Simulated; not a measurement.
Wires are cut from relaxed bulk SiC (P6_3mc, 10.50 Å³/atom, gap on the mesh 2.31 eV); atoms and period are relaxed, and energies count from that bulk. Caps count from half an H2 molecule.

Method: DFT PBE, scalar-relativistic, plane waves, PAW.

Settings: cutoff 420 eV, Γ-centred mesh 1×1×7 on the computed 20-atom cell, Gaussian smearing of 0.05 eV; no spin polarisation.

Start ([001] wire, 8 host atoms a period with H caps):

```
CELL_PARAMETERS angstrom
14.50000 0.00000 0.00000
0.00000 14.10000 0.00000
0.00000 0.00000 5.07402
ATOMIC_POSITIONS crystal
Si 0.50000 0.49326 0.00456
Si 0.39339 0.42996 0.50456
Si 0.60661 0.42996 0.50456
Si 0.50000 0.61986 0.50456
C 0.50000 0.49326 0.38044
C 0.39339 0.42996 0.88044
C 0.60661 0.42996 0.88044
C 0.50000 0.61986 0.88044
H 0.39339 0.33031 0.40686
H 0.30947 0.47979 0.40686
H 0.60661 0.33031 0.40686
H 0.69053 0.47979 0.40686
H 0.41608 0.66969 0.40686
H 0.58392 0.66969 0.40686
H 0.39339 0.35706 0.95191
H 0.33200 0.46641 0.95191
H 0.60661 0.35706 0.95191
H 0.66800 0.46641 0.95191
H 0.43861 0.65631 0.95191
H 0.56139 0.65631 0.95191
```

Question: Relax it.

Answer: The free energy falls by 8 meV/atom.

* excess energy (eV per host atom): -0.073
* line energy (eV/Å): -0.111
* period (Å): 5.240
* gap on the mesh (eV): 5.32
* highest filled level or Fermi level under vacuum (eV): 6.43

Relaxed structure:
```xyz
20
Lattice="14.5000 0.0000 0.0000 0.0000 14.1000 0.0000 0.0000 0.0000 5.2396" Properties=species:S:1:pos:R:3 pbc="T T T"
Si    7.2500    6.9550    0.0546
Si    5.7271    6.0758    2.6793
Si    8.7729    6.0758    2.6793
Si    7.2500    8.7135    2.6793
C     7.2500    6.9550    1.9714
C     5.7371    6.0816    4.5747
C     8.7629    6.0816    4.5747
C     7.2500    8.7019    4.5747
H     5.6945    4.6586    2.1916
H     4.4835    6.7562    2.1916
H     8.8055    4.6586    2.1916
H    10.0165    6.7562    2.1916
H     6.0390    9.4503    2.1916
H     8.4610    9.4503    2.1916
H     5.6979    5.0401    4.9277
H     4.8156    6.5683    4.9278
H     8.8021    5.0401    4.9277
H     9.6844    6.5683    4.9278
H     6.3677    9.2566    4.9278
H     8.1323    9.2566    4.9278
```

An odd mesh misses points on the zone edge, so a gap read on it can be too wide.

Each run keeps its start's symmetry and one magnetic start, so lower states can exist.

Time: 34 s on 4 threads of Arm Neoverse V2 (shared host), peak memory 1.3 GiB.